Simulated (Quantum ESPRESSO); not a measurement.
# LaBi (Fm-3m) in Quantum ESPRESSO: single point with PBEsol

Aim: the single point of LaBi with PBEsol.

All numbers are computed with Quantum ESPRESSO 7.5; they aren't measurements. Logs are shortened: lines on timing, memory, paths and dates and some standing lists are left out, and cuts for length are marked.

## (1) The crystal as given

It takes space group Fm-3m (No. 225, cubic). Conventional cell: a = 6.565 Å, b = 6.565 Å, c = 6.565 Å, α = 90.00°, β = 90.00°, γ = 90.00°. Bi (site symmetry m-3m) is surrounded by 6 La at 3.28 Å. La (site symmetry m-3m) is surrounded by 6 Bi at 3.28 Å.

## (2) Single point, PBEsol

Contents of run.py:

```python
import numpy as np
from ase.calculators.espresso import Espresso, EspressoProfile
from ase.io import read

atoms = read('LaBi.cif')

input_data = {
    'control': {'calculation': 'scf', 'prefix': 'pwscf', 'outdir': './tmp', 'tprnfor': True, 'tstress': True, 'disk_io': 'nowf'},
    'system': {'ecutwfc': 110.0, 'nbnd': 20, 'occupations': 'smearing', 'smearing': 'fd', 'degauss': 0.00367493},
    'electrons': {'conv_thr': 4e-10, 'electron_maxstep': 120, 'mixing_beta': 0.5},
}
pseudopotentials = {'Bi': 'Bi.upf', 'La': 'La.upf'}
profile = EspressoProfile(command='mpirun -n 2 pw.x -nk 2', pseudo_dir='pseudo')
dft = Espresso(profile=profile, input_data=input_data, pseudopotentials=pseudopotentials, kpts=(7, 7, 7), koffset=(0, 0, 0))
atoms.calc = dft

print(f'energy {atoms.get_potential_energy():.8f} eV')
print('forces (eV/A)')
print(np.round(atoms.get_forces(), 6))
print('stress (eV/A^3, Voigt)')
print(np.round(atoms.get_stress(), 8))
print(f'Fermi level {dft.get_fermi_level():.4f} eV')
```

Contents of LaBi.cif:

```cif
data_LaBi
_cell_length_a 4.64215602
_cell_length_b 4.64215602
_cell_length_c 4.64215602
_cell_angle_alpha 60.00000000
_cell_angle_beta 60.00000000
_cell_angle_gamma 60.00000000
_space_group_name_H-M_alt 'P1'
_space_group_name_Hall 'P 1'
_space_group_IT_number 1
loop_
_space_group_symop_operation_xyz
'x,y,z'
loop_
_atom_site_label
_atom_site_type_symbol
_atom_site_symmetry_multiplicity
_atom_site_Wyckoff_symbol
_atom_site_fract_x
_atom_site_fract_y
_atom_site_fract_z
_atom_site_occupancy
Bi1 Bi 1 a 0.5000000000 0.5000000000 0.5000000000 1
La1 La 1 a 0.0000000000 0.0000000000 0.0000000000 1
```

Potentials or basis: PseudoDojo 0.4.1 SR PBEsol standard.

Run with:

```bash
OMP_NUM_THREADS=1 python run.py
```

Output:

```text
energy -3186.96943823 eV
forces (eV/A)
[[ 0.  0.  0.]
 [ 0.  0. -0.]]
stress (eV/A^3, Voigt)
[ 0.00131205  0.00131205  0.00131205 -0.          0.          0.        ]
Fermi level 10.2511 eV
```

espresso.pwi:

```text
&CONTROL
   calculation      = 'scf'
   tstress          = .true.
   tprnfor          = .true.
   outdir           = './tmp'
   prefix           = 'pwscf'
   disk_io          = 'nowf'
   pseudo_dir       = 'pseudo'
/
&SYSTEM
   nbnd             = 20
   ecutwfc          = 110.0
   occupations      = 'smearing'
   degauss          = 0.00367493
   smearing         = 'fd'
   ntyp             = 2
   nat              = 2
   ibrav            = 0
/
&ELECTRONS
   electron_maxstep = 120
   conv_thr         = 4e-10
   mixing_beta      = 0.5
/
&IONS
/
&CELL
/
&FCP
/
&RISM
/
ATOMIC_SPECIES
Bi 208.9804 Bi.upf
La 138.90547 La.upf

K_POINTS automatic
7 7 7  0 0 0

CELL_PARAMETERS angstrom
4.64215602000000 0.00000000000000 0.00000000000000
2.32107801000000 4.02022504165086 0.00000000000000
2.32107801000000 1.34007501388362 3.79030451846306

ATOMIC_POSITIONS angstrom
Bi 4.6421560200 2.6801500278 1.8951522592  
La 0.0000000000 0.0000000000 0.0000000000
```

espresso.pwo:

```text
This program is part of the open-source Quantum ESPRESSO suite
     for quantum simulation of materials; please cite
         "P. Giannozzi et al., J. Phys.:Condens. Matter 21 395502 (2009);
         "P. Giannozzi et al., J. Phys.:Condens. Matter 29 465901 (2017);
         "P. Giannozzi et al., J. Chem. Phys. 152 154105 (2020);
     in publications or presentations arising from this work. More details at

Warning: card &CELL ignored
Warning: card &FCP ignored
Warning: card &RISM ignored

     Message from routine setup:
     using ibrav=0 with symmetry is DISCOURAGED, use correct ibrav instead

     K-points division:     npool     =       2
     Subspace diagonalization in iterative solution of the eigenvalue problem:
     a serial algorithm will be used

     G-vector sticks info
     --------------------
     sticks:   dense  smooth     PW     G-vecs:    dense   smooth      PW
     Sum        2347    2347    649                74633    74633   11017

     Using Slab Decomposition

     bravais-lattice index     =            0
     lattice parameter (alat)  =       8.7724  a.u.
     unit-cell volume          =     477.3543 (a.u.)^3
     number of atoms/cell      =            2
     number of atomic types    =            2
     number of electrons       =        26.00
     number of Kohn-Sham states=           20
     kinetic-energy cutoff     =     110.0000  Ry
     charge density cutoff     =     440.0000  Ry
     scf convergence threshold =      4.0E-10
     mixing beta               =       0.5000
     number of iterations used =            8  plain     mixing
     Exchange-correlation= PBESOL
                           (   1   4  10   8   0   0   0)

     celldm(1)=   8.772404  celldm(2)=   0.000000  celldm(3)=   0.000000
     celldm(4)=   0.000000  celldm(5)=   0.000000  celldm(6)=   0.000000

     crystal axes: (cart. coord. in units of alat)
               a(1) = (   1.000000   0.000000   0.000000 )
               a(2) = (   0.500000   0.866025   0.000000 )
               a(3) = (   0.500000   0.288675   0.816497 )

     reciprocal axes: (cart. coord. in units 2 pi/alat)
               b(1) = (  1.000000 -0.577350 -0.408248 )
               b(2) = (  0.000000  1.154701 -0.408248 )
               b(3) = (  0.000000  0.000000  1.224745 )

     PseudoPot. # 1 for Bi read from file:
     Bi.upf
     Pseudo is Norm-conserving + core correction, Zval = 15.0
     Generated using ONCVPSP code by D. R. Hamann
     Using radial grid of 1472 points,  6 beta functions with:
                l(1) =   0
                l(2) =   0
                l(3) =   1
                l(4) =   1
                l(5) =   2
                l(6) =   2

     PseudoPot. # 2 for La read from file:
     La.upf
     Pseudo is Norm-conserving + core correction, Zval = 11.0
     Generated using ONCVPSP code by D. R. Hamann
     Using radial grid of 1812 points,  8 beta functions with:
                l(1) =   0
                l(2) =   0
                l(3) =   1
                l(4) =   1
                l(5) =   2
                l(6) =   2
                l(7) =   3
                l(8) =   3

     atomic species   valence    mass     pseudopotential
     Bi               15.00   208.98040     Bi( 1.00)
     La               11.00   138.90547     La( 1.00)

     12 Sym. Ops., with inversion, found

   Cartesian axes

     site n.     atom                  positions (alat units)
         1        Bi     tau(   1) = (   1.0000000   0.5773503   0.4082483  )
         2        La     tau(   2) = (   0.0000000   0.0000000   0.0000000  )

     number of k points=    44  Fermi-Dirac smearing, width (Ry)=  0.0037
                       cart. coord. in units 2pi/alat
        k(    1) = (   0.0000000   0.0000000   0.0000000), wk =   0.0058309
        k(    2) = (   0.0000000   0.0000000   0.1749636), wk =   0.0116618
        k(    3) = (   0.0000000   0.0000000   0.3499271), wk =   0.0116618
        k(    4) = (   0.0000000   0.0000000   0.5248907), wk =   0.0116618
        k(    5) = (   0.0000000   0.1649572  -0.0583212), wk =   0.0349854
        k(    6) = (   0.0000000   0.1649572   0.1166424), wk =   0.0349854
[... 36 lines left out ...]
        k(   43) = (   0.2857143  -0.6598289   0.4082483), wk =   0.0349854
        k(   44) = (   0.2857143  -0.6598289  -0.2916059), wk =   0.0699708

     Dense  grid:    74633 G-vectors     FFT dimensions: (  60,  60,  60)

     Initial potential from superposition of free atoms

     starting charge      25.9911, renormalised to      26.0000
     Starting wfcs are   19 randomized atomic wfcs +    1 random wfcs

     Self-consistent Calculation

     iteration #  1     ecut=   110.00 Ry     beta= 0.50
     Davidson diagonalization with overlap
     ethr =  1.00E-02,  avg # of iterations =  8.4

     Threshold (ethr) on eigenvalues was too large:
     Diagonalizing with lowered threshold

     Davidson diagonalization with overlap
     c_bands:  1 eigenvalues not converged
     c_bands:  2 eigenvalues not converged
     c_bands:  2 eigenvalues not converged
     c_bands:  2 eigenvalues not converged
     c_bands:  1 eigenvalues not converged
     c_bands:  2 eigenvalues not converged
     c_bands:  2 eigenvalues not converged
     c_bands:  2 eigenvalues not converged
     c_bands:  1 eigenvalues not converged
     c_bands:  1 eigenvalues not converged
     ethr =  8.03E-05,  avg # of iterations = 16.6

     total energy              =    -234.23654295 Ry
     estimated scf accuracy    <       0.01814310 Ry

     iteration #  2     ecut=   110.00 Ry     beta= 0.50
     Davidson diagonalization with overlap
     ethr =  6.98E-05,  avg # of iterations =  3.0
[... 58 lines left out ...]
     iteration #  8     ecut=   110.00 Ry     beta= 0.50
     Davidson diagonalization with overlap
     ethr =  4.60E-11,  avg # of iterations =  5.2

     total energy              =    -234.23795379 Ry
     estimated scf accuracy    <          4.6E-10 Ry

     iteration #  9     ecut=   110.00 Ry     beta= 0.50
     Davidson diagonalization with overlap
     c_bands:  1 eigenvalues not converged
     ethr =  1.76E-12,  avg # of iterations =  6.3

     End of self-consistent calculation

          k = 0.0000 0.0000 0.0000 (  9377 PWs)   bands (ev):

   -22.3862 -11.4152 -11.4152 -11.3622 -11.3622 -11.3622  -6.0042  -6.0042
    -6.0042  -0.2011  10.5572  10.5572  10.5572  11.5152  11.5152  11.5152
    12.0613  12.3216  12.3217  12.9720

          k = 0.0000 0.0000 0.1750 (  9342 PWs)   bands (ev):

   -22.3831 -11.4187 -11.4187 -11.3622 -11.3611 -11.3611  -6.0753  -5.9974
    -5.9974  -0.0150   9.4364   9.9602   9.9602  11.5247  11.7168  11.7168
    12.2313  12.3318  12.3322  12.5092

          k = 0.0000 0.0000 0.3499 (  9306 PWs)   bands (ev):

   -22.3761 -11.4266 -11.4266 -11.3621 -11.3585 -11.3585  -6.2251  -5.9822
    -5.9822   0.4210   7.9858   9.1636   9.1636  11.6395  12.0403  12.0403
    12.3458  12.3458  12.3593  12.7631
[... 205 lines left out ...]
          k = 0.1429-0.5774 0.4666 (  9309 PWs)   bands (ev):

   -22.3682 -11.4282 -11.4162 -11.3605 -11.3571 -11.3535  -6.2547  -6.0883
    -6.0120   0.5984   7.7431   8.8144   8.9852  11.7563  12.0915  12.2119
    12.2845  12.3423  12.3918  12.4204

          k = 0.1429-0.5774 0.6415 (  9303 PWs)   bands (ev):

   -22.3674 -11.4194 -11.4072 -11.3634 -11.3542 -11.3513  -6.2086  -6.1122
    -6.0747   0.3987   8.4308   9.1139   9.1857  11.2206  12.1666  12.2501
    12.2737  12.3153  12.3907  12.4742

          k = 0.1429-0.5774-0.4082 (  9270 PWs)   bands (ev):

   -22.3671 -11.4143 -11.4045 -11.3648 -11.3518 -11.3512  -6.2130  -6.1243
    -6.0744   0.3100   8.7017   9.1238   9.7134  10.7099  12.2115  12.2342
    12.2901  12.3009  12.3924  12.5466

          k = 0.2857-0.6598 0.0583 (  9279 PWs)   bands (ev):

   -22.3674 -11.4240 -11.4136 -11.3616 -11.3551 -11.3530  -6.2397  -6.1150
    -6.0258   0.5368   8.0064   8.7647   9.1474  11.4713  12.1756  12.1840
    12.2930  12.3204  12.3931  12.4399

          k = 0.2857-0.6598 0.2333 (  9309 PWs)   bands (ev):

   -22.3682 -11.4282 -11.4162 -11.3605 -11.3571 -11.3535  -6.2547  -6.0883
    -6.0120   0.5984   7.7431   8.8144   8.9852  11.7563  12.0915  12.2119
    12.2845  12.3423  12.3918  12.4204

          k = 0.2857-0.6598 0.4082 (  9301 PWs)   bands (ev):

   -22.3686 -11.4316 -11.4158 -11.3585 -11.3582 -11.3549  -6.2337  -6.1263
    -5.9843   0.6290   7.6315   8.8412   8.8970  12.0445  12.0696  12.0997
    12.2750  12.3456  12.3900  12.4125

          k = 0.2857-0.6598-0.2916 (  9308 PWs)   bands (ev):

   -22.3667 -11.4249 -11.4069 -11.3603 -11.3572 -11.3513  -6.1772  -6.1671
    -6.0584   0.4943   8.2945   8.7891   9.0126  11.7120  12.0278  12.2447
    12.2728  12.3329  12.3925  12.4211

     the Fermi energy is    10.2511 ev

!    total energy              =    -234.23795379 Ry
     estimated scf accuracy    <          9.1E-11 Ry
     smearing contrib. (-TS)   =      -0.00019565 Ry
     internal energy E=F+TS    =    -234.23775814 Ry

     The total energy is F=E-TS. E is the sum of the following terms:
     one-electron contribution =     -62.54266328 Ry
     hartree contribution      =      44.81372583 Ry
     xc contribution           =     -59.65197955 Ry
     ewald contribution        =    -156.85684114 Ry

     convergence has been achieved in   9 iterations

     Forces acting on atoms (cartesian axes, Ry/au):

     atom    1 type  1   force =     0.00000000    0.00000000    0.00000000
     atom    2 type  2   force =     0.00000000    0.00000000   -0.00000000

     Total force =     0.000000     Total SCF correction =     0.000000

     Computing stress (Cartesian axis) and pressure

          total   stress  (Ry/bohr**3)                   (kbar)     P=       -2.10
  -0.00001429  -0.00000000  -0.00000000           -2.10       -0.00       -0.00
  -0.00000000  -0.00001429   0.00000000           -0.00       -2.10        0.00
  -0.00000000   0.00000000  -0.00001429           -0.00        0.00       -2.10

=------------------------------------------------------------------------------=
   JOB DONE.
=------------------------------------------------------------------------------=
```

Wall time 32 s (2 MPI ranks of AMD EPYC 9R45 (Zen 5), shared host); peak memory 0.38 GiB.

Results:

- Free energy: -3186.9697 eV
- Pressure: -0.2 GPa
- Band gap on the k mesh: none (metal or under the smearing width)

Caveat: spin-orbit coupling is left out, which moves the levels of the heavy elements.

## (3) For comparison

An earlier run on the cell as given: functional PBEsol; potentials or basis PseudoDojo 0.4.1 SR PBEsol standard; cutoff 1497 eV; density cutoff 5987 eV; k mesh 7 × 7 × 7; occupations fermi-dirac, width 0.05 eV; no spin polarisation.

* Pressure: -0.2 GPa
* Band gap on the k mesh: none (metal or under the smearing width)
